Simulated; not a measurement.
input.yaml

```yaml
crystal:
  lattice:
    - [3.8305997864, 0.0, 0.0]
    - [-1.9152998932, 3.3173967267, 0.0]
    - [0.0, 0.0, 6.7994962]
  atoms:
    - { symbol: "Y", position: [0.3333333333, 0.6666666667, 0.29100557] }
    - { symbol: "Y", position: [0.6666666667, 0.3333333333, 0.70899443] }
    - { symbol: Se, position: [0.0096783765, 0.0087839961, -0.0040694191] }
    - { symbol: O, position: [0.3333333333, 0.6666666667, 0.62565032] }
    - { symbol: O, position: [0.6666666667, 0.3333333333, 0.37434968] }
basis:
  ecutwfc: 420
kpoints:
  mp_grid: { grid: [9, 9, 4] }
hamiltonian:
  xc: pbe
scf:
  occupations: { method: gaussian, width: 0.02 }
output:
  forces: true
  stress: true
  eigenvalues: true
```

It can be run as
```bash
dft run input.yaml --threads 1 --pin off --backend cpu --events-out ev --progress --plain --runs-dir out  # memory cap (--max-ram) not shown
```

The calculation used DFT PBE, scalar-relativistic, plane waves, PAW.

Part of what the program printed, abridged (final results; tables in files aren't shown):

```
SCF 1 converged in 7 iterations: F = -14311.896241 eV  dr2 = 1.15e-8
SCF converged after 7 iterations
Free energy (F): -14311.896241 eV
Harris-Foulkes:  -14311.896241 eV  (|F-HF|=9.08e-9)
Internal energy: -14311.896241 eV  (E = F + TS)
E sigma→0 (E₀):  -14311.896241 eV
Fermi energy:    11.406717 eV
--- Per-component energies (eV) ---
  E_band       = -513.124787
  E_kinetic    = 1085.065147
  E_local      = -4031.239313  (includes V_loc(G=0)·N_el)
  E_nonlocal   = -402.221058
  E_hartree    = 1742.156286
  E_xc         = -604.111995
  E_vxc        = -692.140697  (∫ρ·V_xc dr)
  E_paw        = -7877.027919  (= ΣΔE_a)
  E_vpaw       = 43.094673  (= ΣTr[D̂ρ^β])
  E_aug_tail   = 0.004295  (compensation charges beyond the density's cutoff)
  E_ewald      = -4224.521685
  E_smearing   =  0.000000  (= −TS)
--- Forces (eV/Å), atoms counted from 1 ---
  atom   1  Y      0.02334795     0.03739529    -0.06227411
  atom   2  Y      0.03332935     0.04346683    -0.01919755
  atom   3  Se    -0.08510620    -0.12181796     0.24609370
  atom   4  O      0.01469781     0.02157640    -0.04561926
  atom   5  O      0.01372909     0.01937712    -0.11901711
--- Stress (GPa, compression-positive) ---
        1.467507       0.015529      -0.034216
        0.015529       1.432171      -0.027612
       -0.034216      -0.027612       1.694696
  P = ⅓ Tr σ = 1.5315 GPa (15.315 kbar)
--- Band table (eV; the first three rows and the last of 163) ---
  k-point 0: bands = ["-35.7761", "-35.7727", "-35.7727", "-35.7451", "-35.7451", "-31.2287", "-31.1324", "-11.8045", "-11.1770", "-11.1764", "-11.0810", "-11.0702", "-11.0700", "-6.9473", "-6.8856", "-1.5849", "6.2795", "6.2811", "6.3924", "6.6164", "6.7575", "6.7579", "9.4290", "10.2259", "10.2290", "12.7406", "14.0187", "14.0195", "14.7272"]
  k-point 1: bands = ["-35.7761", "-35.7727", "-35.7727", "-35.7451", "-35.7451", "-31.2283", "-31.1328", "-11.7825", "-11.1768", "-11.1761", "-11.1133", "-11.0704", "-11.0703", "-6.9460", "-6.8583", "-1.6310", "6.1692", "6.2309", "6.2319", "6.8042", "6.8048", "7.1509", "8.9744", "10.2697", "10.2731", "13.0464", "14.1839", "14.1843", "14.7188"]
  k-point 2: bands = ["-35.7761", "-35.7727", "-35.7727", "-35.7451", "-35.7451", "-31.2279", "-31.1332", "-11.7584", "-11.1765", "-11.1759", "-11.1476", "-11.0707", "-11.0705", "-6.9450", "-6.8306", "-1.6770", "6.0837", "6.1886", "6.1889", "6.8438", "6.8444", "8.0113", "8.0858", "10.3163", "10.3200", "13.4768", "14.3444", "14.5021", "14.5083"]
  k-point 162: bands = ["-35.7759", "-35.7730", "-35.7728", "-35.7450", "-35.7446", "-31.1985", "-31.1119", "-11.9302", "-11.8152", "-11.2995", "-11.2342", "-11.1586", "-11.1133", "-6.3927", "-6.3389", "-1.2215", "5.7107", "6.4770", "6.6039", "7.0771", "7.2565", "7.8756", "8.2616", "8.4333", "9.0746", "13.3538", "14.5312", "14.9115", "15.2544"]
```

The run converged.

Time and hardware: the PBE single point behind this (5 atoms in its input) took 29 s of wall time on one thread (processor not recorded). The program was a development build.
